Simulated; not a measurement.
Two structures of ZnPd under several functionals

Plane-wave DFT with scalar-relativistic PAW potentials (420 eV, r2SCAN 500 eV). Each structure was relaxed within its symmetry at each level.
A. P4/mmm, 2 atoms in the computed cell, a = 2.853 Å, c = 3.366 Å; sites (symmetry × multiplicity) Zn 4/mmm × 1, Pd 4/mmm × 1
B. Pm-3m, 2 atoms in the computed cell, a = 3.016 Å; sites (symmetry × multiplicity) Zn m-3m × 1, Pd m-3m × 1
(cells at PBEsol)

Problem. Does the choice of functional change which is lower?

Solution.
| level | E(B) − E(A) (meV/atom) | V(A) (Å³/atom) | V(B) (Å³/atom) |
| --- | --- | --- | --- |
| PBEsol | 14.8 | 13.70 | 13.71 |
| PBE | 12.4 | 14.43 | 14.45 |

No: at every level A is lower; the difference varies by 2.4 meV/atom between levels.

Cost: 4 timed runs behind this (inputs of 2 atoms) took 8.2 to 53 s of wall time each, on one thread of Arm Neoverse V2 (where recorded). Some hosts were shared, so the times are rough. The program was a development build.
